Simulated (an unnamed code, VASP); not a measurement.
## One calculation of N, two programs

```
CELL_PARAMETERS angstrom
3.62900 0.00000 0.00000
-1.81450 3.14281 0.00000
0.00000 0.00000 5.89000
ATOMIC_POSITIONS crystal
N 0.33333 0.66667 0.25000
N 0.66667 0.33333 0.75000
```

The real solid is made of molecules; this cell is a model form.

Alike in both runs: task relaxation of cell and atoms; functional PBEsol; k mesh 15 × 15 × 8; occupations gaussian, width 0.1 eV; no spin polarisation.

|  | VASP | unnamed code |
| --- | --- | --- |
| version | VASP 6.6.1 | unnamed code |
| potentials or method | VASP PAW PBE potentials, release 64 (N) | scalar-relativistic, plane waves, PAW |
| plane-wave cutoff (eV) | 600 | 520 |
| valence electrons in the cell | 10 | 10 |

```tsv
	VASP	unnamed code	unnamed code less VASP
gap on the k mesh at the Fermi level, each at its own relaxed structure (eV)	none	none	-
relaxed volume (Å³/atom)	9.65	9.77	+0.119
relaxed cell length with the largest relative difference (Å)	6.279	6.358	+0.0793
energy change over the relaxation (meV/atom)	-3658	-3649	+8.2
```

A gap of «none» marks a metal or a gap that the smearing closes.

Caveats: the volume moved by over 15 % (VASP); the PAW data sets were made with another functional, which shifts forces and pressure a little (VASP); this functional lacks dispersion, which binds the layers, so the pressure and a relaxed spacing across them are unreliable; the volume moved by -71 % from the deposited cell, more than functionals usually miss.

Run times:

- unnamed code: 186 s of wall time on 2 threads of an AMD EPYC (Zen 3), started by `dft run input.yaml --threads 2 --pin off --max-ram 4096MiB --backend cpu --events-out ev --progress --plain --runs-dir out`.

Each time is that of a single run on a host shared with other jobs, which can slow it. The unnamed code's time covers its whole relaxation, of 28 steps. The unnamed code was a development build. These times show the scale of the cost.
